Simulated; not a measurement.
Density of states of NaTl (Fd-3m, a = 7.678 Å, b = 7.678 Å, c = 7.678 Å, α = 90.00°, β = 90.00°, γ = 90.00°), in states per eV and primitive cell, averaged over bins of 0.5 eV. The calculation used DFT PBE, scalar-relativistic, plane waves, PAW.

Plane waves to 420 eV, a k mesh through Γ of 10×10×10 on the computed 4-atom cell and Gaussian smearing (0.10 eV); no spin polarisation.

The cell is relaxed at this level. The states (both spins) are summed by tetrahedra on a 15×15×15 mesh at the self-consistent density. Energies are bin centres; the table starts no lower than −8 eV and ends at 6 eV, or lower where the solved bands end.

It is a metal at this level.

| E − E_F (eV) | total | Tl 6p | Tl 6s | Na 3s | Tl 5d |
| --- | --- | --- | --- | --- | --- |
| -7.80 | 0.90 | 0.11 | 0.60 | 0.18 | 0.01 |
| -7.30 | 1.57 | 0.28 | 1.13 | 0.13 | 0.02 |
| -6.80 | 1.06 | 0.24 | 0.77 | 0.03 | 0.01 |
| -6.30 | 0.38 | 0.10 | 0.28 | 0.00 | 0.00 |
| -5.80 | 1.24 | 0.33 | 0.87 | 0.02 | 0.01 |
| -5.30 | 1.22 | 0.32 | 0.84 | 0.04 | 0.01 |
| -4.80 | 0.60 | 0.14 | 0.44 | 0.01 | 0.01 |
| -4.30 | 0.36 | 0.07 | 0.28 | 0.01 | 0.00 |
| -3.80 | 0.20 | 0.02 | 0.17 | 0.00 | 0.00 |
| -3.30 | 0.07 | 0.00 | 0.06 | 0.00 | 0.00 |
| -2.80 | 0.00 | 0.00 | 0.00 | 0.00 | 0.00 |
| -2.30 | 1.66 | 1.26 | 0.08 | 0.28 | 0.01 |
| -1.80 | 1.58 | 1.20 | 0.14 | 0.20 | 0.01 |
| -1.30 | 1.82 | 1.55 | 0.11 | 0.13 | 0.01 |
| -0.80 | 1.47 | 1.35 | 0.04 | 0.05 | 0.01 |
| -0.30 | 1.26 | 1.12 | 0.06 | 0.06 | 0.01 |
| 0.20 | 2.13 | 1.41 | 0.31 | 0.31 | 0.01 |
| 0.70 | 2.21 | 1.48 | 0.35 | 0.27 | 0.01 |
| 1.20 | 1.15 | 0.72 | 0.20 | 0.15 | 0.00 |
| 1.70 | 1.75 | 1.02 | 0.23 | 0.34 | 0.01 |
| 2.20 | 1.41 | 0.91 | 0.12 | 0.19 | 0.01 |
| 2.70 | 2.51 | 1.36 | 0.08 | 0.66 | 0.01 |
| 3.20 | 1.99 | 1.01 | 0.11 | 0.53 | 0.01 |
| 3.70 | 2.60 | 1.25 | 0.10 | 0.54 | 0.01 |
| 4.20 | 2.06 | 0.81 | 0.05 | 0.33 | 0.00 |
| 4.70 | 2.54 | 0.72 | 0.04 | 0.44 | 0.00 |

The columns after the total are the Löwdin projections on the occupied valence shells of the potentials. The rest of the total lies in shells that are empty in the free atom, which aren't projected, and between the atoms.

Spin-orbit coupling is left out, which matters for the bands of heavy elements.

Cost: 1 run of about 1.7 core-minutes, on Intel Xeon Processor @ 2.50GHz (Skylake/Cascade Lake) (shared hosts).